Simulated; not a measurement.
CuS: changing the functional

The cell as given:

```cif
data_structure
_symmetry_space_group_name_H-M 'P 1'
_symmetry_Int_Tables_number 1
_cell_length_a 3.4505
_cell_length_b 3.4505
_cell_length_c 3.4505
_cell_angle_alpha 60.000
_cell_angle_beta 60.000
_cell_angle_gamma 60.000
_cell_volume 29.05
loop_
_atom_site_label
_atom_site_type_symbol
_atom_site_fract_x
_atom_site_fract_y
_atom_site_fract_z
_atom_site_occupancy
Cu1 Cu 0.00000 0.00000 0.00000 1
S1 S 0.50000 0.50000 0.50000 1
```

Measurements of this composition are mostly on another form, of space group No. 194.

Kept alike: task relaxation of cell and atoms; k mesh 9 × 9 × 9; occupations fermi-dirac, width 0.05 eV; no spin polarisation. Program: an electronic-structure code, all-electron LAPW, scalar-relativistic. The mesh is that of the run's cell of 2 atoms. No spin-orbit coupling.

| run | volume (Å³/atom) |
| --- | --- |
| A | 13.440 |
| B | 15.747 |
| C | 13.850 |

The relaxations keep at least the cell's symmetry (Fm-3m). Relaxations stop with a little pressure left, so the last digits of a volume or edge aren't settled.

The runs differ in the functional alone: BLYP; LDA; PBEsol. Which run is which?

Run A is LDA; run B is BLYP; run C is PBEsol. The volume runs from 13.440 (LDA) to 15.747 Å³/atom (BLYP).

Wall-clock times with 2 atoms in the input: LDA cell relaxation, 22 s; BLYP cell relaxation, 23 s; PBEsol cell relaxation, 23 s. They ran on one thread of Arm Neoverse V2. The times give a sense of scale, and aren't a controlled comparison. The hosts were shared with other jobs. The program was a development build.
